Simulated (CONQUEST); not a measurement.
**PbSe (Clausthalite) under changes of volume**

One of the cells (28.671 Å³/atom); the others are scaled copies at fixed shape and fractional positions:

```xyz
4
Lattice="4.3284 0.0000 0.0000 0.0000 4.3284 0.0000 0.0000 0.0000 6.1213" Properties=species:S:1:pos:R:3 pbc="T T T"
Pb    0.0000    0.0000    0.0000
Pb    2.1642    2.1642    3.0606
Se    0.0000    0.0000    3.0606
Se    2.1642    2.1642    0.0000
```

- Program: CONQUEST 1.3
- Functional: PBEsol
- Potentials or basis: PseudoDojo NC PBEsol, DZP, grid of 48 × 48 × 60 points
- k mesh: 6 × 6 × 5
- Occupations: fermi-dirac, width 0.05 eV
- Spin: no spin polarisation

| volume (Å³/atom) | energy over the lowest point (meV/atom) | pressure (GPa) |
| --- | --- | --- |
| 26.951 | ? | ? |
| 27.524 | 8.55 | 2.5 |
| 28.097 | 1.97 | 1.1 |
| 28.671 | 0.00 | 0.0 |
| 29.244 | 1.96 | -1.0 |
| 29.818 | 7.37 | -1.9 |
| 30.391 | 15.64 | -2.7 |

Problem. What does the run at 26.951 Å³/atom give?

Solution. Energy over the lowest point 19.93 meV/atom; pressure 3.8 GPa.

Worked out: A Birch-Murnaghan fit of order 3 (a polynomial in V^(-2/3)) to the other rows has its minimum at 28.66 Å³/atom with B0 = V·E''(V) = 55 GPa and B' = 6.6. It gives 20.47 meV/atom at 26.951 Å³/atom, against the run's 19.93, and -dE/dV = 4.2 GPa, against 3.8.

Energies are extrapolated to zero smearing.

Caveats: the basis of atomic orbitals isn't converged, which shifts pressures, moduli and gaps; the run breaks the cell's symmetry a little (some runs).

Cost: 7 timed runs behind this (PBEsol equation of state) needed 55 to 62 s of wall time each (median 56 s), on one thread of Intel Xeon Platinum 8488C (Sapphire Rapids). Launch command: `Conquest`. The hosts were shared, so the times are rough.
